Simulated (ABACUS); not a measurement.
Crystal: CuI (Marshite).

```
I Cu
1.0
     0.00000    3.03150    3.03150
     3.03150    0.00000    3.03150
     3.03150    3.03150    0.00000
I Cu
1 1
Direct
  0.00000 0.00000 0.00000
  0.75000 0.75000 0.75000
```

Base run:

| Quantity | Value |
| --- | --- |
| Program | ABACUS 3.10.1 |
| Functional | TM |
| Potentials or basis | SG15 ONCV 1.2 PBE |
| Cutoff | 1442 eV |
| Density cutoff | 5769 eV |
| Basis | plane waves |
| k mesh | 5 × 5 × 5 |
| Occupations | fermi-dirac, width 0.05 eV |
| Spin | no spin polarisation |

Its results: band gap on the k mesh 1.29 eV, direct; pressure -1.7 GPa.

Q: The run is repeated on the same cell with these changes: functional from TM to TASK. What comes out?

A: Band gap on the k mesh 2.84 eV, direct; pressure 263.4 GPa.

Caveats: the potentials were made for another functional, which shifts forces and pressure; spin-orbit coupling is left out, which moves the levels of the heavy elements; the pressure on the cell as given is tens of GPa (some runs).

Wall time of the runs with 2 atoms in the input: TM band structure, 41 s on 4 MPI ranks of Intel Xeon 6975P-C (Granite Rapids); TASK band structure, 58 s on 4 MPI ranks of Intel Xeon Platinum 8488C (Sapphire Rapids). The times give a sense of scale, and aren't a controlled comparison. The hosts were shared, so the times are rough.
